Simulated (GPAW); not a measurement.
SrFeO3:

```xyz
5
Lattice="3.8288 0.0000 0.0000 0.0000 3.8288 0.0000 0.0000 0.0000 3.8288" Properties=species:S:1:pos:R:3 pbc="T T T"
Sr    0.0000    0.0000    0.0000
Fe    1.9144    1.9144    1.9144
O     1.9144    1.9144    0.0000
O     1.9144    0.0000    1.9144
O     0.0000    1.9144    1.9144
```

The cell is a database's computed one.

| Quantity | Value |
| --- | --- |
| Program | GPAW 26.7.0 |
| Task | relaxation of cell and atoms |
| Functional | PBEsol |
| Potentials or basis | PAW data sets generated in the run's folder for this functional |
| Cutoff | 800 eV |
| Basis | pw |
| k mesh | 5 × 5 × 5 |
| Occupations | fermi-dirac, width 0.05 eV |
| Spin | collinear spin, ferromagnetic start |
| Starting moments | [0.0, 3.0, 0.0, 0.0, 0.0] μB |

At the start: pressure -4.7 GPa; volume 11.23 Å³/atom.

Question: How do energy, volume and symmetry change on relaxing?

Answer: Over 3 steps the energy falls by 4.2 meV/atom and the volume is 10.90 Å³/atom (-2.9 %); space group Pm-3m (No. 221, to 0.05 Å); moment 3.09 μB per cell.

The path:
```
step  energy change (eV)  largest force (eV/Å)  pressure (GPa)  volume (Å³)
   1              0.0000                0.0000           -4.75        56.13
   2             -0.0041                0.0000           -4.30        55.97
   3             -0.0212                0.0000            0.29        54.50
```

Final structure:
```xyz
5
Lattice="3.7915 0.0000 0.0000 0.0000 3.7915 0.0000 0.0000 0.0000 3.7915" Properties=species:S:1:pos:R:3 pbc="T T T"
Sr    0.0000    0.0000    0.0000
Fe    1.8957    1.8957    1.8957
O     1.8957    1.8957    0.0000
O     1.8957    0.0000    1.8957
O     0.0000    1.8957    1.8957
```

Caveat: each step starts from the last one's moments, so a moment once lost doesn't come back; the real-space grid changes only in steps as the cell moves; a cell with one magnetic atom can't hold antiferromagnetic order, which such compounds often take.

The PBEsol cell relaxation behind this (5 atoms in its input) took 49 s of wall time on one thread of AMD EPYC 9R45 (Zen 5). The host was shared with other jobs, which can slow a run.
